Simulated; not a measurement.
A plane-wave DFT run (scalar-relativistic PAW potentials unless the input names others): input and command.

```yaml
crystal:
  lattice:
    - [3.2234711136, 0.0, 0.0]
    - [-1.6117355568, 2.7916078727, 0.0]
    - [0.0, 0.0, 6.1425747346]
  atoms:
    - { symbol: Ti, position: [0.0, 0.0, 0.0] }
    - { symbol: Cl, position: [0.3333333333, 0.6666666667, 0.2602680829] }
    - { symbol: Cl, position: [0.6666666667, 0.3333333333, 0.7397319171] }
basis:
  ecutwfc: 420
kpoints:
  mp_grid: { grid: [15, 15, 8] }
hamiltonian:
  xc: pbe
  dispersion: d3bj
scf:
  occupations: { method: gaussian, width: 0.1 }
  convergence: { dr2_threshold: 1.0e-16 }
  max_iter: 80
output:
  forces: true
  eigenvalues: true
  stress: true
```

```bash
dft run input.yaml --threads 1 --pin off --max-ram 2560MiB --backend cpu --events-out ev --progress --plain --runs-dir out
```

Abridged log:
```
Basis set: ecut = 420 eV, 1089 PW (Γ), exchange–correlation on 48×48×90 points (8 copies of the dense FFT grid, shifted against one another)
Bands: 17, of which v1, the nominal top of the filled ones, is band 13 counted from 1 (12 counted from 0)
Symmetry: 12 space group operations
k-points: 192 of 1800
SCF iter   1: F=—  HF=-4663.843390 eV  |F-HF|=—  |Δ(HF+E_count)|=         —  Δρ=2.35e-3  dr2=1.64e-3  ethr=1.77e-3  ⟨swp⟩=5.3  Hψ=16133  notcnv=0
SCF iter   2: F=—  HF=-4663.843559 eV  |F-HF|=—  |Δ(HF+E_count)|=   1.70e-4  Δρ=1.16e-3  dr2=4.12e-4  ethr=6.32e-6  ⟨swp⟩=2.3  Hψ=7090  notcnv=0
SCF iter   3: F=—  HF=-4663.843434 eV  |F-HF|=—  |Δ(HF+E_count)|=   1.26e-4  Δρ=2.78e-4  dr2=2.97e-5  ethr=1.58e-6  ⟨swp⟩=2.0  Hψ=5442  notcnv=0
SCF iter   4: F=—  HF=-4663.843413 eV  |F-HF|=—  |Δ(HF+E_count)|=   2.07e-5  Δρ=5.35e-5  dr2=1.79e-6  ethr=1.14e-7  ⟨swp⟩=2.0  Hψ=4605  notcnv=0
SCF iter   5: F=—  HF=-4663.843414 eV  |F-HF|=—  |Δ(HF+E_count)|=   1.22e-6  Δρ=1.53e-5  dr2=1.33e-7  ethr=6.89e-9  ⟨swp⟩=2.0  Hψ=4610  notcnv=0
SCF iter   6: F=—  HF=-4663.843414 eV  |F-HF|=—  |Δ(HF+E_count)|=   3.74e-8  Δρ=3.54e-6  dr2=3.43e-9  ethr=5.12e-10  ⟨swp⟩=2.0  Hψ=4963  notcnv=0
SCF iter   7: F=—  HF=-4663.843414 eV  |F-HF|=—  |Δ(HF+E_count)|=   4.19e-9  Δρ=7.82e-7  dr2=1.82e-10  ethr=1.32e-11  ⟨swp⟩=2.5  Hψ=5463  notcnv=0
SCF iter   8: F=—  HF=-4663.843414 eV  |F-HF|=—  |Δ(HF+E_count)|=  2.66e-10  Δρ=1.27e-7  dr2=4.32e-12  ethr=6.99e-13 (applied; sched 1.00e-12)  ⟨swp⟩=2.1  Hψ=4784  notcnv=0
SCF iter   9: F=—  HF=-4663.843414 eV  |F-HF|=—  |Δ(HF+E_count)|=  6.37e-12  Δρ=3.98e-8  dr2=1.08e-12  ethr=1.66e-14 (applied; sched 1.00e-12)  ⟨swp⟩=2.0  Hψ=5753  notcnv=0  defer=2
SCF iter  10: F=—  HF=-4663.843414 eV  |F-HF|=—  |Δ(HF+E_count)|=  9.09e-13  Δρ=1.05e-8  dr2=8.78e-14  ethr=4.16e-15 (applied; sched 1.00e-12)  ⟨swp⟩=2.0  Hψ=3498  notcnv=0  defer=2
SCF iter  11: F=—  HF=-4663.843414 eV  |F-HF|=—  |Δ(HF+E_count)|=  9.09e-13  Δρ=1.32e-9  dr2=6.88e-16  ethr=3.38e-16 (applied; sched 1.00e-12)  ⟨swp⟩=2.9  Hψ=5645  notcnv=0  defer=2
SCF iter  12: F=-4663.843414 eV  HF=-4663.843414 eV  |F-HF|=0.00e0  |Δ(HF+E_count)|=  9.09e-13  Δρ=1.65e-10  dr2=8.25e-18  ethr=1.00e-12  ⟨swp⟩=2.1  Hψ=6575  notcnv=0
SCF 1 converged in 12 iterations: F = -4663.843414 eV  dr2 = 8.25e-18
SCF converged after 12 iterations
Free energy (F): -4663.843414 eV
Harris-Foulkes:  -4663.843414 eV  (|F-HF|=0.00e0)
Internal energy: -4663.832838 eV  (E = F + TS)
E sigma→0 (E₀):  -4663.838126 eV
Entropy (-TS):   -0.010576 eV (-3.525 meV/atom)
Fermi energy:    9.696324 eV
  E_disp       = -1.008144  (pairwise vdW)
--- Forces (eV/Å), atoms counted from 1 ---
  atom   1  Ti     0.00000000     0.00000000     0.00000000
  atom   2  Cl     0.00000000     0.00000000     0.00090572
  atom   3  Cl     0.00000000     0.00000000    -0.00090572
--- Stress (GPa, compression-positive) ---
        1.062316       0.000000       0.000000
        0.000000       1.062316       0.000000
        0.000000       0.000000       1.074375
  P = ⅓ Tr σ = 1.0663 GPa (10.663 kbar)
```

One setting here is needlessly strict: a threshold far tighter than needed (scf.convergence.dr2_threshold: not typed → 1e-16). It leaves the result as it was and can only cost iterations: the run converged in 12 SCF iterations with an energy at zero smearing within 0.01 meV/atom of the reference's, pressure 1.07 GPa, largest force 0.001 eV/Å, no gap on the mesh. A reference run on usual settings, whose relaxation ended at this geometry, converged, and the end of its own relaxation has pressure 1.07 GPa, largest force 0.001 eV/Å, no gap on the mesh (its cell was held, or driven to that pressure on purpose).

Time: 5.9 s on 1 thread of Intel(R) Xeon(R) 6975P-C (Granite Rapids) (shared host), peak memory 0.58 GiB.